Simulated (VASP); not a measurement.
# Ta: how does this run end? (core levels, initial state)

Ta, slab, 5 atoms in the cell. PBEsol, core levels, initial state; PAW potentials Ta_pv (PBE set).

INCAR:
```
GGA = PS ; PREC = Accurate
ENCUT = 350 ; EDIFF = 0.01
LREAL = False ; LASPH = True
ALGO = Normal ; NELM = 120
LWAVE = False ; LCHARG = False
ISMEAR = 0 ; SIGMA = 0.02
ICORELEVEL = 1 ; KPAR = 4
```

KPOINTS:
```
Automatic mesh
0
Gamma
  17 17 1
  0 0 0
```

POSCAR:
```
Ta
1.0
    2.8601008575      0.0000000000      0.0000000000
   -0.9533669525      2.6965289483      0.0000000000
    0.0000000000      0.0000000000     24.3410502851
Ta
5
Direct
    0.5000000000      0.5000000000      0.3081214620
    0.0000000000      0.0000000000      0.4040607310
    0.5000000000      0.5000000000      0.5000000000
    0.0000000000      0.0000000000      0.5959392690
    0.5000000000      0.5000000000      0.6918785380
```

Commands:
```
cat potpaw_PBE.64/Ta_pv/POTCAR > POTCAR
mpirun -np 4 vasp_std > vasp.out
```

## Answer

The run ends normally, but its results are wrong: core level below the reference off by up to 0.118 eV.

Cause: threshold far too loose.

Changes that mend it:
```
- EDIFF = 0.01
+ EDIFF = 1e-07
```

The working inputs serve as the yardstick here. Their own meshes and cutoffs needn't be converged.

Cost: 3 timed runs behind this (inputs of 5 atoms) needed 60 s to 62 min of wall time each, on 4 MPI ranks of Intel Xeon Platinum 8259CL (Skylake/Cascade Lake). Of these: PBEsol relaxation, 62 min. The hosts were shared with other jobs, which can slow a run.
